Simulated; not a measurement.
Runs of the program on V. The structure is hexagonal, space group P6_3/mmc (No. 194). The conventional cell has a = 2.604 Å, b = 2.604 Å, c = 4.723 Å, α = 90.00°, β = 90.00°, γ = 120.00°. V (site symmetry -6m2) is surrounded by 12 V at 2.60 to 2.80 Å. This isn't the form of V at room conditions, which is bcc.

| fixed moment (μB) | pressure (GPa) | moment (μB) |
| --- | --- | --- |
| 8.0 | 63.4 | 8.00 |
| 6.0 | 36.2 | 6.00 |
| 2.0 | (a) | 2.00 |
| 3.0 | 8.9 | 3.00 |
| 1.0 | 0.6 | 1.00 |

Alike in all rows: task single point; level PBE; potentials or basis built-in PAW; spin collinear, ferromagnetic start; cell as given; k mesh 10 × 10 × 5; cutoff (eV) 420; smearing fermi-dirac 0.05 eV.

Task: Estimate the missing entries.

Result: (a) 3.8.

Caveats: the total moment is fixed, so each spin has its own Fermi level; the thresholds are loose for stress; the pressure on the cell as given is tens of GPa (some runs).

Timing: 5 timed runs behind this (PBE single point; inputs of 2 atoms) needed 1.5 to 2.1 s of wall time each (median 1.6 s), on 2 threads of Arm Neoverse V2. The hosts were shared with other jobs. The program was a development build.
